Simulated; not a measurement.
# BiPd: structure and electronic properties

The task here is to estimate one member of a computed series from the others.

Method: DFT PBEsol, scalar-relativistic, plane waves, PAW.

## The structure to begin with

Symmetry: P6_3/mmc, No. 194, hexagonal system. The conventional cell has a = 4.230 Å, b = 4.230 Å, c = 5.690 Å, α = 90.00°, β = 90.00°, γ = 120.00°. Around Bi (site symmetry -6m2) lie 6 Pd at 2.83 Å. Pd (site symmetry -3m) is surrounded by 6 Bi at 2.83 Å and 2 Pd at 2.85 Å.

Structure file:

```cif
data_structure
_symmetry_space_group_name_H-M 'P6_3/mmc'
_symmetry_Int_Tables_number 194
_cell_length_a 4.2300
_cell_length_b 4.2300
_cell_length_c 5.6900
_cell_angle_alpha 90.000
_cell_angle_beta 90.000
_cell_angle_gamma 120.000
_cell_volume 88.17
loop_
_atom_site_label
_atom_site_type_symbol
_atom_site_symmetry_multiplicity
_atom_site_Wyckoff_symbol
_atom_site_fract_x
_atom_site_fract_y
_atom_site_fract_z
_atom_site_occupancy
Bi1 Bi 2 c 0.33333 0.66667 0.25000 1
Pd1 Pd 2 a 0.00000 0.00000 0.00000 1
```

The structure comes from the Crystallography Open Database.

The first run:

(A quick probe on a coarse mesh, which set the mesh and smearing, is not shown.)

Contents of input.yaml:

```yaml
crystal:
  lattice:
    - [4.23, 0.0, 0.0]
    - [-2.115, 3.663287458, 0.0]
    - [0.0, 0.0, 5.69]
  atoms:
    - { symbol: Bi, position: [0.3333333333, 0.6666666667, 0.25] }
    - { symbol: Bi, position: [0.6666666667, 0.3333333333, 0.75] }
    - { symbol: Pd, position: [0.0, 0.0, 0.0] }
    - { symbol: Pd, position: [0.0, 0.0, 0.5] }
basis:
  ecutwfc: 420
kpoints:
  mp_grid: { grid: [12, 12, 8] }
hamiltonian:
  xc: pbesol
scf:
  occupations: { method: gaussian, width: 0.1 }
output:
  forces: true
  stress: true
  eigenvalues: true
  write_density: true
  write_potential: true
  elf: true
  volumetric_format: npy
relax:
  adjacent_minimum: "off"
  f_tol: 0.005
  max_steps: 80
  cell: { stress_tol: 0.05 }
```

Command:

```
dft run input.yaml --threads 1 --pin off --max-ram 2560MiB --backend cpu --events-out ev --progress --plain --runs-dir out
```

Steps of the session up to this table: The relaxation; Bands, states and charges; The cell scaled to 0.97 of its volume; Point at V/V0 = 1.03; The cell scaled to 0.94 of its volume; Volume × 1.06.

One table of the session follows, with a row left open; its other results are not shown here.

It belongs to the step «Fit of the equation of state». 

```
volume (Å³/atom)  energy above the lowest point (meV/atom)  pressure (GPa)
          20.786                                      29.6            7.59
          21.450                                       7.0            3.45
          22.113                                       0.0            0.00
          22.777                                         ?               ?
          23.440                                      23.3           -5.32
```

Estimate the missing values for volume (Å³/atom) = 22.777.

Worked estimate for «energy above the lowest point (meV/atom)». A straight line through the neighbours (22.113, 0.0) and (23.440, 23.3) gives 0.0 + (23.3 − 0.0) × (22.777 − 22.113) / (23.440 − 22.113) = 11.7; a parabola fitted to 3 rows on both sides gives 5.4.

As computed: energy above the lowest point (meV/atom): 6.2; pressure (GPa): -2.90. In «energy above the lowest point (meV/atom)» the line misses by +5.5 and the parabola by -0.8.

Wall times with 4 atoms in the input, where recorded: PBEsol fixed-volume relaxation (4 runs), 29 to 37 s each; PBEsol single point (2 runs), 3.6 to 75 s each; PBEsol cell relaxation, 77 s. They ran on one thread of Arm Neoverse V2. Each time covers all that its run computed. The hosts were shared, so the times are rough. The program was a development build.
